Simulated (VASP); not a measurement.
The system is LiO.

```
Li O
1.0
     3.10263    0.00000    0.00000
    -1.55132    2.68696    0.00000
     0.00000    0.00000    7.56993
Li O
4 4
Direct
  0.00000 0.00000 0.00000
  0.00000 0.00000 0.50000
  0.33333 0.66667 0.25000
  0.66667 0.33333 0.75000
  0.33333 0.66667 0.64857
  0.66667 0.33333 0.14857
  0.66667 0.33333 0.35143
  0.33333 0.66667 0.85143
```

The cell comes from a database or a generator and needn't be the stable form of this composition.

| Item | Value |
| --- | --- |
| Program | VASP 6.6.1 |
| Task | relaxation of cell and atoms |
| Functional | LDA |
| Potentials or basis | VASP PAW LDA potentials, release 64 (Li_sv, O) |
| Cutoff | 600 eV |
| k mesh | 12 × 12 × 4 |
| Occupations | gaussian, width 0.02 eV |
| Spin | no spin polarisation |

At the start: pressure -4.9 GPa; volume 7.89 Å³/atom.

Task: How do energy, volume and symmetry change on relaxing?

Result: Over 11 steps the energy falls by 6.5 meV/atom and the volume is 7.48 Å³/atom (-5.2 %); space group P6_3/mmc (No. 194, to 0.05 Å).

The path:
| step | energy change (eV) | largest force (eV/Å) | pressure (GPa) | volume (Å³) |
| --- | --- | --- | --- | --- |
| 1 | 0.0000 | 0.3061 | -4.91 | 63.11 |
| 2 | -0.0173 | 0.8319 | 0.21 | 60.92 |
| 3 | -0.0292 | 0.3568 | -1.91 | 61.75 |
| 4 | -0.0500 | 0.0944 | -0.35 | 60.19 |
| 5 | -0.0508 | 0.0275 | 0.10 | 59.79 |
| 6 | -0.0508 | 0.0343 | 0.05 | 59.83 |
| 7 | -0.0514 | 0.0035 | -0.06 | 59.85 |
| 8 | -0.0516 | 0.0291 | -0.19 | 59.88 |
| 9 | -0.0516 | 0.0647 | 0.12 | 59.80 |
| 10 | -0.0517 | 0.0108 | -0.07 | 59.85 |
| 11 | -0.0518 | 0.0048 | -0.01 | 59.81 |

Final structure:
```yaml
crystal:
  lattice:
    - [3.05503, 0.00000, 0.00000]
    - [-1.52751, 2.64573, 0.00000]
    - [0.00000, 0.00000, 7.39917]
  atoms:
    - { symbol: Li, position: [0.00000, 0.00000, 0.00000] }
    - { symbol: Li, position: [0.00000, 0.00000, 0.50000] }
    - { symbol: Li, position: [0.33333, 0.66667, 0.25000] }
    - { symbol: Li, position: [0.66667, 0.33333, 0.75000] }
    - { symbol: O, position: [0.33333, 0.66667, 0.64759] }
    - { symbol: O, position: [0.66667, 0.33333, 0.14759] }
    - { symbol: O, position: [0.66667, 0.33333, 0.35241] }
    - { symbol: O, position: [0.33333, 0.66667, 0.85241] }
```

Caveat: the cutoff is under 1.25 times the usual one of these potentials, so pressure, stress and relaxed cells hold a basis-set (Pulay) error.

Cost: the LDA cell relaxation behind this (8 atoms in its input) needed 12 min (wall time) on one MPI rank of AMD EPYC 9R45 (Zen 5). The command was `mpirun -np 1 vasp_std > vasp.out`. The host was shared with other jobs, which can slow a run.
